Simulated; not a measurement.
Crystal: Al2Ru.

```
CELL_PARAMETERS angstrom
-1.56042 1.56042 4.22181
1.56042 -1.56042 4.22181
1.56042 1.56042 -4.22181
ATOMIC_POSITIONS crystal
Ru 0.00000 0.00000 0.00000
Al 0.34080 0.34080 0.00000
Al 0.65920 0.65920 0.00000
```

The cell comes from a database or a generator and needn't be the stable form of this composition.

* Program: an electronic-structure code
* Task: single point
* Functional: PBE
* Potentials or basis: built-in PAW
* Cutoff: 420 eV (not typed: the program's choice for these potentials)
* k mesh: 12 × 12 × 12
* Occupations: fermi-dirac, width 0.05 eV
* Spin: no spin polarisation

On this cell: pressure 4.0 GPa; largest force 0.053 eV/Å; band gap on the k mesh none (metal or under the smearing width).

The same run follows on a disturbed copy (atoms moved at random, drawn with an rms of 0.05 Å):

```
CELL_PARAMETERS angstrom
-1.56042 1.56042 4.22181
1.56042 -1.56042 4.22181
1.56042 1.56042 -4.22181
ATOMIC_POSITIONS crystal
Ru 0.01481 0.00199 0.00329
Al 0.33971 0.33851 0.99676
Al 0.65565 0.64251 0.98224
```

Problem. What does the disturbed cell give?

Solution. The energy (extrapolated to zero smearing) moves by +9.2 meV/atom; pressure 4.5 GPa; largest force 0.625 eV/Å; band gap on the k mesh none (metal or under the smearing width).

Forces on the atoms (eV/Å):
```
Ru  -0.150 -0.283 -0.537
Al  -0.160  0.095  0.112
Al   0.310  0.188  0.426
```

Stress tensor (GPa, compression positive):
```
4.58 0.08 0.11
0.08 4.61 0.20
0.11 0.20 4.24
```

Of two timed runs behind this (PBE single point; inputs of 3 atoms), the shorter needed 5.8 s of wall time and the longer 31 s, on 2 threads of Intel Xeon at 2.7 GHz. Launch command: `dft run input.yaml --threads 2 --pin off --max-ram 5120MiB --backend cpu --events-out ev --progress --plain --runs-dir out`. The hosts were shared, so the times are rough. The program was a development build.
